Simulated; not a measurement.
**Ir under changes of volume**

One of the cells (14.059 Å³/atom); the others are scaled copies at fixed shape and fractional positions:

```
Ir
1.0
     0.00000    1.91560    1.91560
     1.91560    0.00000    1.91560
     1.91560    1.91560    0.00000
Ir
1
Direct
  0.00000 0.00000 0.00000
```

| Item | Value |
| --- | --- |
| Program | unnamed code |
| Functional | r2SCAN |
| Potentials or basis | all-electron LAPW, scalar-relativistic |
| Cutoff | 284 eV (chosen from the basis error) |
| Basis error allowed | 0.001 eV/atom |
| k mesh | 12 × 12 × 12 |
| Occupations | fermi-dirac, width 0.05 eV |
| Spin | no spin polarisation |

```csv
volume (Å³/atom),energy over the lowest point (meV/atom),pressure (GPa)
13.215,89.89,32.3
13.496,42.90,21.6
13.778,13.60,12.1
14.059,0.00,3.7
14.340,0.35,-3.8
14.621,13.06,-10.4
14.902,?,?
```

What does the run at 14.902 Å³/atom give?

Energy over the lowest point 36.73 meV/atom; pressure -16.3 GPa.

Worked out: A Birch-Murnaghan fit of order 3 (a polynomial in V^(-2/3)) to the other rows has its minimum at 14.19 Å³/atom with B0 = V·E''(V) = 378 GPa and B' = 5.0. It gives 36.71 meV/atom at 14.902 Å³/atom, against the run's 36.73, and -dE/dV = -16.4 GPa, against -16.3.

Energies are extrapolated to zero smearing.

Timing: 7 timed runs behind this (r2SCAN single point) took 17 to 20 s of wall time each (median 17 s), on one thread of Arm Neoverse N1. Launch command: `dft run input.yaml --threads 1 --pin off --max-ram 3072MiB --backend cpu --events-out ev --progress --plain --runs-dir out`. The hosts were shared with other jobs. The program was a development build.
